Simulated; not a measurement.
## Ta2Co: do energies and stresses tell the same story?

Computed with an electronic-structure code, DFT PBE, scalar-relativistic, plane waves, PAW.

Cutoff 420 eV; k points 10×10×10 on the computed 6-atom cell (Γ-centred); Gaussian smearing, width 0.10 eV; no spin polarisation.

Relaxed cell: I4/mcm, a = 6.127 Å, b = 6.127 Å, c = 4.979 Å, α = 90.00°, β = 90.00°, γ = 90.00°, 6 atoms in the primitive cell. Whether it is the stable form of this composition wasn't checked.

Energies at zero smearing and pressures from the stress tensor, at volumes with shape and atoms relaxed:
```tsv
V (Å³/atom)	E − E(first) (meV/atom)	P (GPa)
13.707	0.00	36.86
14.174	-90.26	25.43
14.642	-149.65	15.63
15.109	-182.56	7.23
15.576	-192.73	0.02
16.044	-183.40	-6.18
16.511	-157.32	-11.49
17.134	-100.52	-17.42
```

Q: Check P = −dE/dV between neighbouring volumes, and get the bulk modulus from the pressures alone.

A: With 1 eV/Å³ = 160.2 GPa:
```
middle V (Å³/atom)  −ΔE/ΔV (GPa) mean P (GPa)
            13.941        30.949        31.141
            14.408        20.362        20.529
            14.875        11.281        11.430
            15.343         3.489         3.622
            15.810        -3.200        -3.081
            16.277        -8.943        -8.835
            16.822       -14.604       -14.455
```

The two differ by 0.19 GPa at most. The mean of two end pressures misses the average over a step by about ΔV² P″/12, up to 0.15 GPa here; with that taken off 0.05 GPa remains. The stress is the derivative of the free energy, not of the energy at zero smearing, and with free energies 0.00 GPa remains. Around V = 15.576 Å³/atom, the two neighbours give B = −V ΔP/ΔV = 15.576 × 13.41 / 0.935 = 223.4 GPa, against B0 = 222.4 GPa from the Birch–Murnaghan fit of the energies.

Spin-orbit coupling is left out, which matters for the bands of heavy elements. Spin polarisation was left out, and a magnetic state may lie lower.

A ferromagnetic start lost its moments in a first run, so spin was left out; other magnetic orders weren't tried.

Cost: 9 runs of about 13 core-minutes in all, on Intel Xeon Platinum 8488C (Sapphire Rapids) (shared hosts).